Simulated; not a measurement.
MnAu2:

```
Au Mn
1.0
    -1.68150    1.68150    4.29600
     1.68150   -1.68150    4.29600
     1.68150    1.68150   -4.29600
Au Mn
2 1
Direct
  0.65000 0.65000 0.00000
  0.35000 0.35000 0.00000
  0.00000 0.00000 0.00000
```

Alike in all runs: program unnamed; functional PBE; potentials or basis built-in PAW; cutoff 420 eV (not typed: the program's choice for these potentials); k mesh 11 × 11 × 11; occupations fermi-dirac, width 0.05 eV.

The same cell was started in several ways:

```csv
start,free energy over the lowest (meV/atom),net moment (μB),site or absolute moments (μB),gap
"collinear spin, ferromagnetic start of up to 4 μB",0.0,4.01,Au +0.08; Mn +3.81,none (metal or under the smearing width)
no spin polarisation,610.1,-,-,none (metal or under the smearing width)
"collinear spin, random start of up to 4.48 μB",0.0,-4.01,Au -0.08; Mn -3.81,none (metal or under the smearing width)
```

Allowing spin polarisation gains 610 meV/atom. A still lower state may exist.

Caveats: the cell is far from rest, so the order of the states can change on relaxing; forces of over 1 eV/Å show positions far from the minimum, so gaps and moduli don't describe the material at rest.

Timing: 3 timed runs behind this (PBE single point; inputs of 3 atoms) took 2.9 to 10 s of wall time each, on 2 threads of Intel Xeon Platinum 8488C (Sapphire Rapids). Launch command: `dft run input.yaml --threads 2 --pin off --max-ram 5632MiB --backend cpu --events-out ev --progress --plain --runs-dir out`. The hosts were shared, so the times are rough. The program was a development build.
